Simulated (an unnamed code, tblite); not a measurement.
## A script for TlInTe$_{2}$ (GFN2-xTB)

These are simulated results from tblite 0.8.0, not measurements. The cell began as a measured structure and was relaxed with r2SCAN+rVV10 in plane waves (unnamed code). All runs are without spin polarisation.

Space group I4/mcm (No. 140), tetragonal; conventional cell a = 8.523 Å, c = 7.222 Å, 32.79 Å³ an atom. Around Tl lie 2 Tl at 3.61 Å and 8 Te at 3.61 Å; around In lie 4 Te at 2.83 Å; around Te lie 2 In at 2.83 Å and 4 Tl at 3.61 Å.

tblite solves periodic systems at the zone centre alone, so the script builds a cluster of 1×1×2 conventional cells (32 atoms), which folds in a coarse mesh of k points.

The script, run.py:

```python
import json
from ase import Atoms
from ase.build import make_supercell
from ase.units import Bohr, GPa, Hartree
from tblite.interface import Calculator

atoms = Atoms(['Tl', 'Tl', 'In', 'In', 'Te', 'Te', 'Te', 'Te'],
              cell=[[-4.26140212, 4.26140212, 3.61110417], [4.26140212, -4.26140212, 3.61110417], [4.26140212, 4.26140212, -3.61110417]],
              scaled_positions=[[0.25, 0.25, 0.0], [0.75, 0.75, 0.0], [0.75, 0.25, 0.5], [0.25, 0.75, 0.5], [0.68031235, 0.18031235, 0.8606247], [0.18031235, 0.31968765, 0.5], [0.31968765, 0.81968765, 0.1393753], [0.81968765, 0.68031235, 0.5]],
              pbc=True)
cluster = make_supercell(atoms, [[0, 1, 1], [1, 0, 1], [2, 2, 0]])
calc = Calculator('GFN2-xTB', cluster.numbers, cluster.positions / Bohr, lattice=cluster.cell[:] / Bohr, periodic=cluster.pbc)
calc.set('temperature', 0.02 / Hartree)
calc.set('max-iter', 150)
res = calc.singlepoint()
levels = res.get('orbital-energies') * Hartree
nv = round(res.get('orbital-occupations').sum() / 2)
cells = len(cluster) // len(atoms)
out = {'energy_per_cell': res.get('energy') * Hartree / cells, 'homo': levels[nv - 1], 'lumo': levels[nv],
       'stress': (-res.get('virial') * Hartree / cluster.get_volume() / GPa).tolist(), 'charges': res.get('charges')[:len(atoms)].tolist(), 'electrons': 2 * nv / cells}
json.dump(out, open('results.json', 'w'))
for key, value in out.items():
    print(key, value)
```

Command: `python run.py`.

Output:

```
------------------------------------------------------------
  cycle        total energy    energy error   density error
------------------------------------------------------------
      1     -73.62473710186  -7.3766448E+01   5.8019980E-01
      2     -72.31636115583   1.3083759E+00   4.8027821E-01
      3     -36.86316014075   3.5453201E+01   6.8553213E-01
      4     -71.12786140316  -3.4264701E+01   3.3760623E-01
      5     -73.41751640357  -2.2896550E+00   9.1240984E-02
      6     -73.80999029474  -3.9247389E-01   6.1786795E-02
      7     -73.78900299164   2.0987303E-02   5.2388111E-02
      8     -73.90893569583  -1.1993270E-01   2.3157710E-02
      9     -73.90755118919   1.3845066E-03   1.3201392E-02
     10     -73.90870979629  -1.1586071E-03   8.2870257E-03
     11     -73.90945058906  -7.4079277E-04   4.4534103E-03
     12     -73.90949598928  -4.5400223E-05   3.4638470E-03
     13     -73.90955120685  -5.5217567E-05   9.8558997E-04
     14     -73.90955183356  -6.2671333E-07   8.4319559E-04
     15     -73.90955228319  -4.4962762E-07   6.3526573E-04
     16     -73.90955238446  -1.0126949E-07   5.3484527E-04
     17     -73.90955244858  -6.4128315E-08   5.0803998E-04
     18     -73.90955269157  -2.4298184E-07   4.0511490E-04
     19     -73.90955317719  -4.8562535E-07   7.7441815E-05
     20     -73.90955316232   1.4872981E-08   9.4697217E-05
     21     -73.90955316920  -6.8834396E-09   5.3183148E-05
     22     -73.90955318955  -2.0344345E-08   2.1029400E-05
     23     -73.90955319402  -4.4707491E-09   1.6337094E-05
------------------------------------------------------------

energy_per_cell -502.79534571272825
homo -8.970513620052678
lumo -7.421190556098471
stress [[-0.08375176068311731, 1.6973724654344114e-06, -1.5343659709214441e-10], [1.6973724657409304e-06, -0.0837517605154336, -1.386834464324301e-10], [-1.5343669757159293e-10, -1.3868382333537663e-10, 1.850831011418663]]
charges [0.08905166330783154, 0.08902921710902656, -0.050388266550620175, -0.050388284289357876, -0.019314745948577433, -0.019306448474604554, -0.019333944160788902, -0.01932645519246437]
electrons 36.0
```

The cycle table is in hartree for the whole cluster, and the lines after it are in eV (the energy for one cell). The printed stress is in GPa and positive in compression, and the pressure is its mean diagonal.

GFN2-xTB gives a gap of 1.55 eV. On the same cell, plane-wave PBE (unnamed code, 6×6×6 k points and the special points) gives a gap of 0.42 eV and r2SCAN a gap of 0.73 eV; on shared hosts these took about 83 and 170 core-seconds on the 8-atom cell. Spin-orbit coupling, left out in all these runs, can cut or reorder the gap by tenths of an eV, up to about 1 eV with Pb or Bi. xTB was fitted to molecules, so gaps, charges and pressures of solids can be far off, and the gap also depends on the size of the cluster.

The same script was run on cells scaled at fixed shape and fractional coordinates:

```json
{"volume (Å³/atom)": "28.85", "energy (meV/atom)": "97.0", "pressure (GPa, positive in compression)": "9.64", "gap (eV)": "1.64"}
{"volume (Å³/atom)": "30.82", "energy (meV/atom)": "19.3", "pressure (GPa, positive in compression)": "3.55", "gap (eV)": "1.61"}
{"volume (Å³/atom)": "32.79", "energy (meV/atom)": "0.0", "pressure (GPa, positive in compression)": "0.56", "gap (eV)": "1.55"}
{"volume (Å³/atom)": "34.76", "energy (meV/atom)": "16.7", "pressure (GPa, positive in compression)": "-3.40", "gap (eV)": "1.46"}
{"volume (Å³/atom)": "36.72", "energy (meV/atom)": "60.1", "pressure (GPa, positive in compression)": "-3.77", "gap (eV)": "1.37"}
```

The pressure crosses zero near 33.1 Å³/atom, but the curve is too rough for a fit.

xTB was fitted mostly to molecules, and a small cluster samples few k points, so gaps, pressures and kinks along a curve can be far from a solid's.

Spin-orbit coupling is left out; in compounds of Pb, Bi, Tl or Hg it can lower a gap by up to about 1 eV, split its edges or invert the bands.
